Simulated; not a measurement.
Write the native input for the program that does the following.

| Quantity | Value |
| --- | --- |
| Task | elastic constants |
| Functional | LDA |
| Potentials or basis | built-in PAW |
| Cutoff | 420 eV (not typed: the program's choice for these potentials) |
| k mesh | 6 × 6 × 6 |
| Occupations | fermi-dirac, width 0.05 eV |
| Spin | no spin polarisation |
| Atoms under strain | relaxed |

Crystal: YSb.

```
CELL_PARAMETERS angstrom
0.00000 3.09500 3.09500
3.09500 0.00000 3.09500
3.09500 3.09500 0.00000
ATOMIC_POSITIONS crystal
Sb 0.00000 0.00000 0.00000
Y 0.50000 0.50000 0.50000
```

These files were run (other wordings do the same):

input.yaml

```yaml
crystal:
  lattice:
    - [0.0, 3.095, 3.095]
    - [3.095, 0.0, 3.095]
    - [3.095, 3.095, 0.0]
  atoms:
    - { symbol: Sb, position: [0.0, 0.0, 0.0] }
    - { symbol: "Y", position: [0.5, 0.5, 0.5] }
hamiltonian:
  xc: lda
  pseudopotentials: { kind: paw }
kpoints:
  mp_grid: { grid: [6, 6, 6] }
scf:
  occupations: { method: fermi_dirac, width: 0.05 }
output:
  forces: true
  stress: true
elastic:
  mode: relaxed_ion
  stencil: two_point
```

Potentials or basis: built-in PAW.

Run with:

```console
$ dft run input.yaml --threads 2 --pin off --max-ram 5632MiB --backend cpu --events-out ev --progress --plain --runs-dir out
```

It gave:

```
Pressure                        : -3.9 GPa
Band gap on the k mesh          : none (metal or under the smearing width)
Elastic constants C11, C12, C44 : 126, 16, 22 GPa
Voigt bulk modulus              : 53 GPa
```

Caveat: the cell is more than 3 GPa from zero pressure, which shifts response properties; elastic constants of metals need much finer meshes, so these are rough; the PAW data sets come from PBE, with cores solved anew for the run's functional, which leaves a small shift of forces and pressure.

Run time: 6.3 s on 2 threads of Arm Neoverse V1, on a shared host, peak memory 0.36 GiB.
